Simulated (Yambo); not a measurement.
# AlAs (F-43m) in Yambo: further runs

Runs on AlAs. Level: PBEsol. Tasks: G0W0 quasiparticle levels, optical spectrum, optical spectrum by the Bethe-Salpeter equation.

All numbers are computed with Yambo 5.3.0; they aren't measurements. Logs are shortened: lines on timing, memory, paths and dates and some standing lists are left out, and cuts for length are marked.

### Step 1. The structure

It takes space group F-43m (No. 216, cubic). Conventional cell: a = 5.661 Å, b = 5.661 Å, c = 5.661 Å, α = 90.00°, β = 90.00°, γ = 90.00°. As (site symmetry -43m) has 4 Al at 2.45 Å as nearest neighbours. Al (site symmetry -43m) has 4 As at 2.45 Å as nearest neighbours.

### Step 2. G0W0 quasiparticle levels, PBEsol (cell squeezed)

Contents of g0w00.in:

```
gw0
dyson
el_el_corr
rim_cut
HF_and_locXC
ppa
em1d
RandQpts= 1000000
RandGvec= 50 RL
EXXRLvcs= 84 Ry
VXCRLvcs= 84 Ry
Chimod= "HARTREE"
% BndsRnXp
 1 | 159 |
%
NGsBlkXp= 6 Ry
% LongDrXp
 1 | 1 | 1 |
%
PPAPntXp= 27.21138 eV
% GbndRnge
 1 | 159 |
%
GTermKind= "BG"
DysSolver= "n"
ExtendOut
% QPkrange
 1 | 1 | 8 | 11 |
 7 | 7 | 8 | 11 |
%
```

Contents of scf.in:

```
&CONTROL
  calculation = 'scf'
  prefix = 'pwscf'
  outdir = './tmp'
  pseudo_dir = './pseudo'
/
&SYSTEM
  ibrav = 0
  nat = 2
  ntyp = 2
  ecutwfc = 84
  nbnd = 15
  occupations = 'smearing'
  smearing = 'fd'
  degauss = 0.00367493
  force_symmorphic = .true.
/
&ELECTRONS
  conv_thr = 4d-10
  electron_maxstep = 120
  mixing_beta = 0.5
/
ATOMIC_SPECIES
As    74.9216 As.upf
Al    26.9815 Al.upf
CELL_PARAMETERS angstrom
   0.0000000000    2.7921466621    2.7921466621
   2.7921466621    0.0000000000    2.7921466621
   2.7921466621    2.7921466621    0.0000000000
ATOMIC_POSITIONS crystal
As     0.7500000000    0.7500000000    0.7500000000
Al     0.0000000000    0.0000000000    0.0000000000
K_POINTS automatic
8 8 8 0 0 0
```

Contents of nscf.in:

```
&CONTROL
  calculation = 'nscf'
  prefix = 'pwscf'
  outdir = './tmp'
  pseudo_dir = './pseudo'
/
&SYSTEM
  ibrav = 0
  nat = 2
  ntyp = 2
  ecutwfc = 84
  nbnd = 159
  occupations = 'fixed'
  force_symmorphic = .true.
/
&ELECTRONS
  conv_thr = 1d-08
  diago_full_acc = .true.
  diago_thr_init = 1d-06
/
ATOMIC_SPECIES
As    74.9216 As.upf
Al    26.9815 Al.upf
CELL_PARAMETERS angstrom
   0.0000000000    2.7921466621    2.7921466621
   2.7921466621    0.0000000000    2.7921466621
   2.7921466621    2.7921466621    0.0000000000
ATOMIC_POSITIONS crystal
As     0.7500000000    0.7500000000    0.7500000000
Al     0.0000000000    0.0000000000    0.0000000000
K_POINTS automatic
4 4 4 0 0 0
```

Potentials or basis: PseudoDojo 0.4.1 SR PBEsol standard.

Command:

```bash
$ OMP_NUM_THREADS=1 pw.x -in scf.in > scf.out
$ OMP_NUM_THREADS=1 pw.x -in nscf.in > nscf.out
$ cd tmp/pwscf.save; p2y; mv SAVE ../..; cd ../..
$ OMP_NUM_THREADS=1 yambo
$ OMP_NUM_THREADS=1 yambo -F g0w00.in -J g0w00 -C g0w00_out
```

Yambo's report:

```text
[... sections 02.01 to 02.04 as in the set-up run ...]

  [02.05] Energies & Occupations
  ==============================

  [X] === General ===
  [X] Electronic Temperature                        :  0.000000  0.000000 [eV K]
  [X] Bosonic    Temperature                        :  0.000000  0.000000 [eV K]
  [X] Finite Temperature mode                       : no
  [X] El. density                                   :  0.41345E+24 [cm-3]
  [X] Fermi Level                                   :  6.864615 [eV]

  [X] === Gaps and Widths ===
  [X] Conduction Band Min                           :  1.253098 [eV]
  [X] Valence Band Max                              :  0.000000 [eV]
  [X] Filled Bands                                  :   9
  [X] Empty Bands                                   :   10  159
  [X] Direct Gap                                    :  2.270990 [eV]
  [X] Direct Gap localized at k                     :  1
  [X] Indirect Gap                                  :  1.253098 [eV]
  [X] Indirect Gap between kpts                     :   1   7
  [X] Last valence band width                       :  2.995464 [eV]
  [X] 1st conduction band width                     :  3.001484 [eV]

 [03] Transferred momenta grid and indexing
 ==========================================

 IBZ Q-points                                      :   8
 BZ  Q-points                                      :   64

 K/Q-points units:
 rlu = crystal or reduced units; cc = cartesian coordinates; iku = interal k-units

 Q [1]          [rlu]:  0.000000  0.000000  0.000000
 Q [2]          [rlu]: -0.28752E-17 -0.28752E-17  0.25000
 Q [3]          [rlu]:  0.57504E-17  0.57504E-17 -0.50000
 Q [4]          [rlu]: -0.82364E-17  0.25000      0.25000
 Q [5]          [rlu]:  0.31786E-17  0.25000      0.50000
 Q [6]          [rlu]: -0.12039E-16  0.25000     -0.25000
 Q [7]          [rlu]:  0.16473E-16 -0.50000     -0.50000
 Q [8]          [rlu]:  0.250000 -0.500000 -0.250000

 [04] Coloumb potential Random Integration (RIM)
 ===============================================

  [04.01] RIM initialization
  ==========================

  * Diagonal components only detected *

  8 x (sBL volume)        :  0.105538 [a.u.]
  sBZ random points       :  1000000
  Points outside the sBZ  :   7987327
  RL volume               :  0.844303 [a.u.]
  Integrated volume       :  0.845643 [a.u.]

  [04.02] RIM integrals
  =====================

  Gamma point sphere radius             :  0.085721 [a.u.]
  Points outside the sphere             :   799513
  [Int_sBZ(q=0) 1/q^2]*(Vol_sBZ)^(-1/3) =:  7.764325
                                 should be <:  7.795600
  [WR./g0w00//ndb.RIM]------------------------------------------------------------
   Brillouin Zone Q/K grids (IBZ/BZ)                :    8   64    8   64
   Coulomb cutoff potential                         : none
   Coulombian RL components                         :   51
   Coulombian diagonal components                   : yes
   RIM random points                                :  1000000
   RIM  RL volume             [a.u.]                :  0.845643
   Real RL volume             [a.u.]                :  0.844303
   Eps^-1 reference component                       : 0
   Eps^-1 components                                :  0.000000  0.000000  0.000000
   RIM anysotropy factor                            :  0.000000

  Summary of Coulomb integrals for non-metallic bands |Q|[au] RIM/Bare

  Q [1] 0.100000E-4 0.995988 * Q [2] 0.257818 1.066654
  Q [4] 0.297703 1.065697 * Q [6] 0.421015 1.027401
  Q [5] 0.493684 1.020783 * Q [3] 0.515636 1.018057
  Q [7] 0.595405 1.014668 * Q [8] 0.665683 1.011636

 [05] Dipoles
 ============

  [05.01] Setup: observables and procedures
  =========================================

  [WF-Oscillators/G space/Transverse up loader] Normalization (few states)  min/max  :  0.27712E-16   1.0000

  [WR./g0w00//ndb.dipoles]--------------------------------------------------------
   Brillouin Zone Q/K grids (IBZ/BZ)                :    8   64    8   64
   RL vectors                                       :   4645 [WF]
   Fragmentation                                    : yes
   Electronic Temperature                           :  0.000000 [K]
   Bosonic    Temperature                           :  0.000000 [K]
   DIP band range                                   :    1  159
   DIP band range limits                            :   9  10
   DIP e/h energy range                             : -1.000000 -1.000000 [eV]
   RL vectors in the sum                            :   4645
   [r,Vnl] included                                 : yes
   Bands ordered                                    : yes
   Direct v evaluation                              : no
   Approach used                                    : G-space v
   Dipoles computed                                 : R V P [G-space]
   Wavefunctions                                    : Perdew, Burke & Ernzerhof SOL(X)+Perdew, Burke & Ernzerhof SOL(C)

[... 29 lines left out ...]
  PPA Im  energy                                   :  27.21138 eV
 [X-CG] R(p) Tot o/o(of R):   12948   86400     100
 [WR./g0w00//ndb.pp_fragment_2]--------------------------------------------------
  PPA Im  energy                                   :  27.21138 eV
 [X-CG] R(p) Tot o/o(of R):    9133   86400     100
 [X-CG] R(p) Tot o/o(of R):   12240   86400     100
 [X-CG] R(p) Tot o/o(of R):   15540   86400     100
 [X-CG] R(p) Tot o/o(of R):   12577   86400     100
 [X-CG] R(p) Tot o/o(of R):    9395   86400     100
 [X-CG] R(p) Tot o/o(of R):   11970   86400     100

 [07] Local Exchange-Correlation + Non-Local Fock
 ================================================

 [VXC] Plane waves :   3943
 [EXS] Plane waves :   3943

 QP @ state[ 1 ] K range:  1  1
 QP @ state[ 1 ] b range:   8  11
 QP @ state[ 2 ] K range:   7   7
 QP @ state[ 2 ] b range:   8  11

 [xc] Functional : Perdew, Burke & Ernzerhof SOL(X)+Perdew, Burke & Ernzerhof SOL(C)
 [xc] LIBXC used to calculate xc functional
  PP Number of Atomic Species                      :  2
  NLCC RL compoments                               :  30587
  PP Number of Atomic Species                      :  2
  NLCC RL compoments                               :  30587
 [WR./g0w00//ndb.HF_and_locXC]---------------------------------------------------
  Brillouin Zone Q/K grids (IBZ/BZ)                :    8   64    8   64
  RL vectors                                       :   4645 [WF]
  Fragmentation                                    : no
  Electronic Temperature                           :  0.000000 [K]
  Bosonic    Temperature                           :  0.000000 [K]
  Green`s function   wavefunctions                 : Perdew, Burke & Ernzerhof SOL(X)+Perdew, Burke & Ernzerhof SOL(C)
  Total number of QP states                        :   8
  Exchange RL vectors                              :   3943
  Exchange summation bands                         :   9
  RIM RL components                                :   51
  RIM random points                                :  1000000

 [xc] E_xc :  -11.69446 [Ha]
      E_xc :  -23.38892 [Ry]

  Local XC kind (lXC) : Perdew, Burke & Ernzerhof SOL(X)+Perdew, Burke & Ernzerhof SOL(C)
  Non-Local XC kind (nlXC) : Hartree-Fock

  Corrections @ K [1] :  [eV]
 <8|nlXC|8> = -15.35629 -0.41007E-18 <8|lXC|8> = -12.55099  0.000000
 <9|nlXC|9> = -15.35627 -0.26057E-17 <9|lXC|9> = -12.55099  0.000000
 <10|nlXC|10> = -7.674754  0.46444E-17 <10|lXC|10> = -11.63199 -0.75527E-15
 <11|nlXC|11> = -5.007145  0.18427E-17 <11|lXC|11> = -9.346595  0.000000

  Corrections @ K [7] :  [eV]
 <8|nlXC|8> = -14.71802  0.18653E-16 <8|lXC|8> = -11.22433  0.18882E-15
 <9|nlXC|9> = -14.71802 -0.52690E-17 <9|lXC|9> = -11.22433  0.000000
 <10|nlXC|10> = -4.786813  0.81887E-20 <10|lXC|10> = -8.432300  0.000000
 <11|nlXC|11> = -5.173157 -0.24198E-17 <11|lXC|11> = -9.013089  0.000000

 [08] Dyson equation: Newton solver
 ==================================

 [WARNING] Response block size in GW reduced to 89      RL (3367    mHa)

  [08.01] G0W0 (W PPA)
  ====================

  [  GW  ] Bands range     :    1  159
  [GW/PPA] G damping       :  0.100000 [eV]

  QP @ state[ 1 ] K range:  1  1
  QP @ state[ 1 ] b range:   8  11
  QP @ state[ 2 ] K range:   7   7
  QP @ state[ 2 ] b range:   8  11
[... 19 lines left out ...]
   :: Time ordering fails/rest    :  0.500140
   :: Mean rel dev of PP cond     :  0.549596
   Current Q-pt index             :   6
   :: PP condition fails/total    :  0.543366
   :: Time ordering fails/rest    :  0.500138
   :: Mean rel dev of PP cond     :  0.543036
   Current Q-pt index             :   7
   :: PP condition fails/total    :  0.537053
   :: Time ordering fails/rest    :  0.500954
   :: Mean rel dev of PP cond     :  0.536747
   Current Q-pt index             :   8
   :: PP condition fails/total    :  0.533771
   :: Time ordering fails/rest    :  0.499865
   :: Mean rel dev of PP cond     :  0.533476

  [08.02] QP properties and I/O
  =============================

  Legend (energies in eV)
  - B  : Band       - Eo  : bare energy
  - E  : QP energy  - Z   : Renormalization factor
  - So : Sc(Eo)     - S   : Sc(E)
  - dSp: Sc derivative precision

  - lXC: Local XC (Perdew, Burke & Ernzerhof SOL(X)+Perdew, Burke & Ernzerhof SOL(C))
  -nlXC: non-Local XC (Hartree-Fock)

  QP [eV] @ K [1] (iku):  0.000000  0.000000  0.000000
   B=8 Eo= -0.00 E= -1.15 E-Eo= -1.15 Re(Z)=0.79 Im(Z)=-0.144997E-2 nlXC= -15.3563 lXC= -12.5510 So=  1.34827
   B=9 Eo=  0.00 E= -1.15 E-Eo= -1.15 Re(Z)=0.79 Im(Z)=-0.144994E-2 nlXC= -15.3563 lXC= -12.5510 So=  1.35814
   B=10 Eo=  2.27 E=  2.24 E-Eo= -0.03 Re(Z)=0.80 Im(Z)=-0.143292E-2 nlXC= -7.67475 lXC= -11.6320 So= -3.99299
   B=11 Eo=  4.34 E=  4.30 E-Eo= -0.04 Re(Z)=0.79 Im(Z)=-0.149387E-2 nlXC= -5.00714 lXC= -9.34659 So= -4.38712

  QP [eV] @ K [7] (iku): -0.500000  0.000000  0.000000
   B=8 Eo= -2.28 E= -3.49 E-Eo= -1.22 Re(Z)=0.78 Im(Z)=-0.163702E-2 nlXC= -14.7180 lXC= -11.2243 So=  1.92876
   B=9 Eo= -2.28 E= -3.49 E-Eo= -1.22 Re(Z)=0.78 Im(Z)=-0.163694E-2 nlXC= -14.7180 lXC= -11.2243 So=  1.93041
   B=10 Eo=  1.25 E=  1.17 E-Eo= -0.08 Re(Z)=0.81 Im(Z)=-0.142528E-2 nlXC= -4.78681 lXC= -8.43230 So= -3.74620
   B=11 Eo=  2.23 E=  2.26 E-Eo=  0.03 Re(Z)=0.80 Im(Z)=-0.142475E-2 nlXC= -5.17316 lXC= -9.01309 So= -3.80151

  [WR./g0w00//ndb.QP]-------------------------------------------------------------
   Lattice constants                                :  5.276392  5.276392  5.276392
   Coulomb cutoff potential                         : none
   Electronic Temperature                           :  0.000000 [K]
   Bosonic    Temperature                           :  0.000000 [K]
   Green`s function   energies                      : Perdew, Burke & Ernzerhof SOL(X)+Perdew, Burke & Ernzerhof SOL(C)
   wavefunctions                                    : Perdew, Burke & Ernzerhof SOL(X)+Perdew, Burke & Ernzerhof SOL(C)
   PPA    diel. fun.  energies                      : Perdew, Burke & Ernzerhof SOL(X)+Perdew, Burke & Ernzerhof SOL(C)
   wavefunctions                                    : Perdew, Burke & Ernzerhof SOL(X)+Perdew, Burke & Ernzerhof SOL(C)
   QP tot states                                    :   8
   GW solver                                        : Newton
   GW approximation                                 : PPA
   PPA imaginary Energy                             :  27.21138 ev
   RIM G`s                                          :   51
   RIM random pts                                   :  1000000
   dS/dw steps                                      :  2
   dS/dw step                                       :  0.100000 ev
   X G`s                                            :   89 used
   X G`s                                            :   89 disk
   X bands                                          :    1  159
   X poles                                          :  100.0000 o/o
   X e/h E range                                    : -1.000000 -1.000000 ev
   X Hxc Kernel                                     : HARTREE
   X BZ energy Double Grid                          : no
   X Optical Averaged directions                    : none
   Sc/G bands                                       :    1  159
   Sc/G damping                                     :  0.100000 ev
   Sc bands terminator                              : yes
   Sc terminator kind                               : BG
   Sc Terminator pole                               :  40.81708
   Sx RL components                                 :   3943

   QP @ state[ 1 ] K range                          :  1  1
   QP @ state[ 1 ] b range                          :   8  11
   QP @ state[ 2 ] K range                          :   7   7
   QP @ state[ 2 ] b range                          :   8  11
   GF energies kind                                 : Perdew, Burke & Ernzerhof SOL(X)+Perdew, Burke & Ernzerhof SOL(C)
   GF WF`s kind                                     : Perdew, Burke & Ernzerhof SOL(X)+Perdew, Burke & Ernzerhof SOL(C)
   Xs energies kind                                 : Perdew, Burke & Ernzerhof SOL(X)+Perdew, Burke & Ernzerhof SOL(C)
   Xs WF`s kind                                     : Perdew, Burke & Ernzerhof SOL(X)+Perdew, Burke & Ernzerhof SOL(C)
```

Run time: 5.4 min. Hardware: 1 thread of Intel Xeon Platinum 8375C at 2.90GHz (Ice Lake), shared host; peak memory 0.52 GiB.

What came out:

```yaml
Band_gap_on_the_k_mesh_mean-field_level: 1.25 eV, indirect (least direct gap 2.27 eV)
Quasiparticle_gap: 2.32 eV
Least_direct_quasiparticle_gap: 3.39 eV
Quasiparticle_gap_at_Γ: 3.39 eV
Band_gap_of_the_same_states_before_the_correction: 1.25 eV
```

Quasiparticle terms (eV):
```tsv
k point	band	Kohn-Sham level	Vxc	Σx	Σc	Z	result
(0.000, 0.000, 0.000)	8	0.00	-12.55	-15.36	1.35	0.79	-1.15
(0.000, 0.000, 0.000)	9	0.00	-12.55	-15.36	1.36	0.79	-1.15
(0.000, 0.000, 0.000)	10	2.27	-11.63	-7.67	-3.99	0.80	2.24
(0.000, 0.000, 0.000)	11	4.34	-9.35	-5.01	-4.39	0.79	4.30
(0.000, -0.500, -0.500)	8	-2.28	-11.22	-14.72	1.93	0.78	-3.49
(0.000, -0.500, -0.500)	9	-2.28	-11.22	-14.72	1.93	0.78	-3.49
(0.000, -0.500, -0.500)	10	1.25	-8.43	-4.79	-3.75	0.81	1.17
(0.000, -0.500, -0.500)	11	2.23	-9.01	-5.17	-3.80	0.80	2.26
```

Caveat: the k mesh is coarse (spacing up to 0.49 Å⁻¹), so the values aren't converged; the potentials hold a filled d shell without the s and p states of that shell, which can shift GW gaps by tenths of an eV, either way; this version prints the column dSc/dw multiplied by 27.2; the terminator is approximate in this version, by hundredths of an eV. A k mesh can miss the band edges.

[end of part 1 of 4]
